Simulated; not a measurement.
The system is TeO2.

```
Te O
1.0
     4.79600    0.00000    0.00000
     0.00000    4.79600    0.00000
     0.00000    0.00000    7.62600
Te O
4 8
Cartesian
  2.4939 2.3021 5.7195
  4.7001 4.7001 3.8130
  2.3021 2.4939 1.9065
  0.0959 0.0959 0.0000
  1.2853 0.6810 6.2381
  1.7170 3.6833 0.5186
  3.5107 4.1150 2.4251
  3.0790 1.1127 4.3316
  3.6833 1.7170 7.1074
  4.1150 3.5107 5.2009
  1.1127 3.0790 3.2944
  0.6810 1.2853 1.3879
```

Base run:

```yaml
Program: an electronic-structure code
Functional: r2SCAN
Potentials_or_basis: all-electron LAPW, scalar-relativistic
Cutoff: 440 eV (chosen from the basis error)
Basis_error_allowed: 0.002 eV/atom
k_mesh: 6 × 6 × 4
Occupations: fermi-dirac, width 0.05 eV
Spin: no spin polarisation
```

Its results: band gap on the k mesh 3.36 eV, indirect (least direct gap 3.39 eV); pressure -1.4 GPa; largest force 1.156 eV/Å.

Q: The run is repeated on the same cell with these changes: functional from r2SCAN to PBEsol. What comes out?

A: Band gap on the k mesh 2.91 eV, indirect (least direct gap 2.92 eV); pressure -0.4 GPa; largest force 0.717 eV/Å.

r2SCAN gives the wider gap, since meta-GGAs in the generalised Kohn-Sham scheme recover part of the derivative discontinuity.

Caveats: spin-orbit coupling is left out, which moves the levels of the heavy elements; the mesh misses the band edges, which the band path finds closer together; forces of over 1 eV/Å show positions far from the minimum, so gaps and moduli don't describe the material at rest (some runs).

Wall time of the runs with 12 atoms in the input: r2SCAN band structure, 97 s; PBEsol band structure, 1.7 min. They ran on 8 threads of Intel Xeon Platinum 8488C (Sapphire Rapids). Launch command: `dft run input.yaml --threads 8 --pin off --max-ram 24576MiB --backend cpu --events-out ev --progress --plain --runs-dir out`. This isn't a like-for-like benchmark. The hosts were shared, so the times are rough. The program was a development build.
